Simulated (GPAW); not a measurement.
# SnO2 (R-3m) in GPAW: a series of runs, part 3 of 5

GPAW 26.7.0. The steps go on from the part before.

### Step 5. Equation of state, LDA

run.py reads:

```python
from ase import Atoms
from ase.eos import EquationOfState
from ase.io import Trajectory
from ase.units import GPa
from gpaw import GPAW, PW

atoms = Atoms(['Sn', 'O', 'O'],
              cell=[[1.6170930752, 0.9336291223, 4.800592584],
                    [-1.6170930752, 0.9336291223, 4.800592584],
                    [0.0, -1.8672582446, 4.800592584]],
              scaled_positions=[[0.5, 0.5, 0.5],
                                [0.76283, 0.76283, 0.76283],
                                [0.23717, 0.23717, 0.23717]],
              pbc=True)

traj = Trajectory('eos.traj', 'w')
volumes, energies = [], []
for x in [0.94, 0.96, 0.98, 1.0, 1.02, 1.04, 1.06]:
    a = atoms.copy()
    a.set_cell(atoms.cell * x**(1 / 3), scale_atoms=True)
    calc = GPAW(mode=PW(800),
                xc='LDA',
                kpts={'size': (6, 6, 6), 'gamma': True},
                occupations={'name': 'fermi-dirac', 'width': 0.05},
                nbands=24,
                convergence={'density': 1e-05, 'energy': 1e-05},
                maxiter=150,
                txt=f'eos-{x:.2f}.txt')
    a.calc = calc
    energies.append(a.get_potential_energy(force_consistent=True))
    volumes.append(a.get_volume())
    p = -a.get_stress()[:3].mean() / GPa
    calc.write(f'eos-{x:.2f}.gpw')
    traj.write(a)
    print(f'{x:.2f} {volumes[-1]:10.4f} A^3 {energies[-1]:14.6f} eV {p:9.3f} GPa', flush=True)

v0, e0, B = EquationOfState(volumes, energies, eos='birchmurnaghan').fit()
print(f'V0 = {v0:.4f} A^3, E0 = {e0:.6f} eV, B0 = {B / GPa:.2f} GPa')
```

Potentials or basis: the program's PAW data sets (release 1.2.1) made for this functional, pw.

On the command line:

```bash
$ OMP_NUM_THREADS=1 python run.py
```

What it wrote:

```text
__  _  _
 | _ |_)|_||  |
 |__||  | ||/\| - 26.7.0

Input parameters:
  mode=PW(ecut=800.0),
  convergence={'density': 1e-05, 'energy': 1e-05},
  kpts=MonkhorstPack(size=(6, 6, 6), gamma=True),
  maxiter=150,
  nbands=24,
  occupations=Occupations(name='fermi-dirac', width=0.05),
  xc=XC(name='LDA')

Diagonalizing LCAO Hamiltonian
Converting LCAO to pw mode

       O

       Sn

       O

Atoms  # Å, Bohr magnetons
|   | symbol |         x |         y |         z |    initial magnetic moments |
|---|--------|-----------|-----------|-----------|-----------------------------|
| 0 |     Sn |  0.000000 |  0.000000 |  7.053891 | ( 0.0000,  0.0000,  0.0000) |
| 1 |      O | -0.000000 |  0.000000 | 10.761839 | ( 0.0000,  0.0000,  0.0000) |
| 2 |      O | -0.000000 | -0.000000 |  3.345943 | ( 0.0000,  0.0000,  0.0000) |

Unit cell  # Å
| periodic |         x |         y |        z |  lengths |    angles |
|----------|-----------|-----------|----------|----------|-----------|
|      yes |  1.584082 |  0.914570 | 4.702594 | 5.045804 | 36.593718 |
|      yes | -1.584082 |  0.914570 | 4.702594 | 5.045804 | 36.593718 |
|      yes |  0.000000 | -1.829140 | 4.702594 | 5.045804 | 36.593718 |

Number of symmetries: 12
Symmetry operations  # r_c * U_cc + t_c -> r_c
|    | kind |            matrix            |
|----|------|------------------------------|
|  0 |  E   |  1, 0, 0,  0, 1, 0,  0, 0, 1 |
|  1 |  σ   |  1, 0, 0,  0, 0, 1,  0, 1, 0 |
|  2 |  σ   |  0, 1, 0,  1, 0, 0,  0, 0, 1 |
|  3 |  C3  |  0, 1, 0,  0, 0, 1,  1, 0, 0 |
|  4 |  C3  |  0, 0, 1,  1, 0, 0,  0, 1, 0 |
|  5 |  σ   |  0, 0, 1,  0, 1, 0,  1, 0, 0 |
|  6 |  C2  |  0, 0,-1,  0,-1, 0, -1, 0, 0 |
|  7 |  S6  |  0, 0,-1, -1, 0, 0,  0,-1, 0 |
|  8 |  S6  |  0,-1, 0,  0, 0,-1, -1, 0, 0 |
|  9 |  C2  |  0,-1, 0, -1, 0, 0,  0, 0,-1 |
| 10 |  C2  | -1, 0, 0,  0, 0,-1,  0,-1, 0 |
| 11 |  i   | -1, 0, 0,  0,-1, 0,  0, 0,-1 |

BZ-sampling:
  Number of BZ points: 216
  Number of IBZ points: 32

  Monkhorst-Pack size: [6, 6, 6]
  Monkhorst-Pack shift: [0.08333333333333333, 0.08333333333333333, 0.08333333333333333]

K-points  # in reciprocal-cell coordinates
|     |                                coordinates |     weight |
|-----|--------------------------------------------|------------|
|   0 | (  0.00000000,   0.00000000,   0.00000000) | 0.00462963 |
|   1 | (  0.16666667,   0.00000000,  -0.16666667) | 0.02777778 |
|   2 | (  0.16666667,   0.00000000,   0.00000000) | 0.02777778 |
|   3 | (  0.16666667,   0.16666667,  -0.16666667) | 0.02777778 |
|   4 | (  0.16666667,   0.16666667,   0.00000000) | 0.02777778 |
|   5 | (  0.16666667,   0.16666667,   0.16666667) | 0.00925926 |
|   6 | (  0.33333333,  -0.16666667,  -0.16666667) | 0.02777778 |
|   7 | (  0.33333333,   0.00000000,  -0.33333333) | 0.02777778 |
|   8 | (  0.33333333,   0.00000000,  -0.16666667) | 0.05555556 |
[... 68 lines left out ...]
    |------|--------|-------------|----------|
    |   2s |  2.000 |     -23.752 |    0.688 |
    |   2p |  4.000 |      -9.195 |    0.598 |
    |    s |        |       3.459 |    0.688 |
    |    p |        |      18.016 |    0.598 |
    |    d |        |       0.000 |    0.619 |

    Using partial waves for O as LCAO basis

Reference energy: -171921.402948  # eV

eigensolver:
  PPCG
  Converge bands: occupied
  niter=2

density mixing:
  MSR1-Mixer
  Pratt-step length: 0.05
  Maximum mixing coefficient: 0.75
  Old densities: 10
  SVD Regularization: 0.005
  Good broyden scale: 1.0
  Trust region scale: 1.0
  Backstep threshold: 4.0
  History deletion threshold: 6.0
  Fourier metric: weight=20.0, sigma=0.015

occupation numbers:
  Fermi-Dirac:
    width: 0.0500  # eV

poisson solver:
  ecut: 6400.0  # eV

xc functional:
  name: None

convergence criteria:
- Maximum integral of absolute [dens]ity change: 1e-05 electrons / valence electron
- Maximum [total energy] change in last 3 cyles: 1e-05 eV / valence electron
- Maximum integral of absolute [eigenst]ate change: 4e-08 eV^2 / valence electron
maximum number of iterations: 150

SCF iterations
|iter     | |      energy | eigst |  dens |
|---------|-|-------------|-------|-------|
|iter:   1| |  -24.126797 | +0.21 |       |
|iter:   2| |  -23.376595 | -1.65 | -0.90 |
|iter:   3| |  -21.388028 | -0.84 | -0.95 |
|iter:   4| |  -21.362662 | -3.25 | -1.53 |
|iter:   5| |  -21.355803 | -3.51 | -1.82 |
|iter:   6| |  -21.355834 | -5.29 | -2.99 |
|iter:   7| |  -21.355844c| -6.02 | -3.41 |
|iter:   8| |  -21.355844c| -7.82c| -4.52 |
|iter:   9| |  -21.355844c| -7.98c| -5.01c|

Converged in 9 steps
Energy contributions relative to reference atoms: (reference = -171921.402948)

Energy contributions:
  Kinetic:          33.449256
  Coulomb:         -30.168767
  Zero:              0.043109
  External:          0.000000
  Xc:              -24.679441
  Entropy:          -0.000000
  Spinorbit:         0.000000
  ----------------------------
  Free energy:     -21.355844
  Extrapolated:    -21.355844

dipole moment: (-0.000000, -0.000000, 0.000012)  # |e|*Ang

Fermi level: 4.546
Eigenvalues  # (at kpt = [0.000, 0.000, 0.000])
| band index |      eig [eV] | occ [0-2] |
|------------|---------------|-----------|
|          0 |       -16.411 |     2.000 |
|        ... |               |           |
|          5 |       -14.498 |     2.000 |
|          6 |       -12.486 |     2.000 |
|          7 |        -0.440 |     2.000 |
|          8 |         2.119 |     2.000 |
|          9 |         2.119 |     2.000 |
|         10 |         2.619 |     2.000 |
[... 8 lines left out ...]
|         19 |        20.925 |     0.000 |
|         20 |        20.944 |     0.000 |
|        ... |               |           |
|         23 |        27.723 |     0.000 |

Gap: 2.209 eV
Transition (v -> c):
  (s=0, k=28, n=12, [0.50, 0.50, 0.00]) -> (s=0, k=0, n=13, [0.00, 0.00, 0.00])
Direct/indirect transitions are different
Direct gap: 2.388 eV
Transition at: (s=0, k=0, n=12, [0.00, 0.00, 0.00])

Stress tensor  # eV/Ang^3
|         x |        y |         z |
|-----------|----------|-----------|
|  0.007733 | 0.000000 | -0.000000 |
|  0.000000 | 0.007733 |  0.000000 |
| -0.000000 | 0.000000 |  0.021434 |

# Writing to eos-0.94.gpw (mode='')
```

stdout:

```text
<dir> UserWarning: The angles between your unit-cell vectors are 36.6, 36.6 and 36.6 degrees.  Results may be wrong!  Please Niggli-reduce your unit-cell so that the angles are closer to 90 degrees:

  from ase.build import niggli_reduce
  niggli_reduce(atoms)

  warnings.warn(
0.94    40.8774 A^3     -21.355844 eV    -1.971 GPa
0.96    41.7471 A^3     -21.336969 eV    -5.207 GPa
0.98    42.6169 A^3     -21.301660 eV    -8.065 GPa
1.00    43.4866 A^3     -21.251690 eV   -10.590 GPa
1.02    44.3563 A^3     -21.188768 eV   -12.819 GPa
1.04    45.2261 A^3     -21.114494 eV   -14.781 GPa
1.06    46.0958 A^3     -21.030209 eV   -16.507 GPa
<dir> UserWarning: The minimum volume of your fit is not in your volumes.  You may not have a minimum in your dataset!
  warnings.warn(
V0 = 40.4338 A^3, E0 = -21.358368 eV, B0 = 170.62 GPa
```

eos-0.96.txt:

```text
SCF iterations
|iter     | |      energy | eigst |  dens |
|---------|-|-------------|-------|-------|
|iter:   1| |  -24.083722 | +0.20 |       |
|iter:   2| |  -23.333449 | -1.65 | -0.90 |
|iter:   3| |  -21.370220 | -0.85 | -0.96 |
[... 47 lines left out ...]
|         23 |        27.240 |     0.000 |

Gap: 2.062 eV
Transition (v -> c):
  (s=0, k=1, n=12, [0.17, 0.00, -0.17]) -> (s=0, k=0, n=13, [0.00, 0.00, 0.00])
Direct/indirect transitions are different
Direct gap: 2.218 eV
Transition at: (s=0, k=0, n=12, [0.00, 0.00, 0.00])

Stress tensor  # eV/Ang^3
|         x |         y |         z |
|-----------|-----------|-----------|
|  0.032252 |  0.000000 | -0.000000 |
|  0.000000 |  0.032252 | -0.000000 |
| -0.000000 | -0.000000 |  0.032995 |

# Writing to eos-0.96.gpw (mode='')
```

Wall time 11 min (1 thread of Intel Xeon at 2.70GHz, shared host); peak memory 0.33 GiB.

What came out:

```
Equilibrium volume                        : 13.48 Å³/atom (rough: see the caveat)
Bulk modulus at fixed shape and positions : 171 GPa (rough)
```

Energy against volume, from the lowest point:
```
volume (Å³/atom)  energy (meV/atom)
          13.626               0.00
          13.916               6.29
          14.206              18.06
          14.496              34.72
          14.785              55.69
          15.075              80.45
          15.365             108.54
```

Caveat: the k mesh is coarse (spacing up to 0.38 Å⁻¹), so the values aren't converged; the minimum lies near or beyond the end of the volumes run; the cell was scaled at fixed shape and fractional positions, which overstates the stiffness of a crystal with free parameters, most of all of layers and chains; the program warned that so skewed a cell can give wrong results.

(Part 3 of 5 ends here.)
